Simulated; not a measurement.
## Does MgCO3 in R-3c form from CO2 and MgO?

Plane-wave DFT with scalar-relativistic PAW potentials, cutoff 420 eV, Γ-centred meshes chosen by cell and gap, Gaussian smearing with energies taken to zero width. Every cell was relaxed (cell and atoms) in a run of its own, within the symmetry of its start. Functional: PBE+D3(BJ).

The ternary relaxed to R-3c, 10 atoms in the computed cell, a = 4.662 Å, c = 15.022 Å; sites (symmetry × multiplicity) Mg -3. × 6, C 32 × 6, O .2 × 18.

Total energies hold large constants for each element; a whole number of eV per atom of each element is taken off below, which cancels in a balanced reaction.

| compound | lowest structure computed | structures tried | V (Å³/atom) | gap on mesh (eV) | E (eV per formula unit, common shift removed) |
| --- | --- | --- | --- | --- | --- |
| MgCO3 | R-3c | 1 | 9.42 | 5.07 | -10.5507 |
| CO2 | Pa-3 | 4 | 15.57 | 6.74 | -4.1101 |
| MgO | Fm-3m | 1 | 9.31 | 4.77 | -5.7174 |

Task: Balance the reaction and work out its energy at 0 K.

Result: The balance is CO2 + MgO → MgCO3. ΔE = -0.723 eV per formula unit, -145 meV/atom, and the volume changes by -27.9 %. The ternary lies below these binaries, so it can form from them; whether it is stable also hangs on other ternaries and on other oxidation states, which this balance leaves out. A lower form of a binary that wasn't tried would raise the value, and a lower form of the ternary would lower it.

Run times: 3 timed runs behind this (PBE+D3(BJ) cell relaxation; inputs of 2 to 12 atoms) took 1.9 to 29 s of wall time each, on 2 to 4 threads of Arm Neoverse V2. Launch command of the longest: `dft run input.yaml --threads 2 --pin off --max-ram 5120MiB --backend cpu --events-out ev --progress --plain --runs-dir out`. The hosts were shared, and the program was a development build.
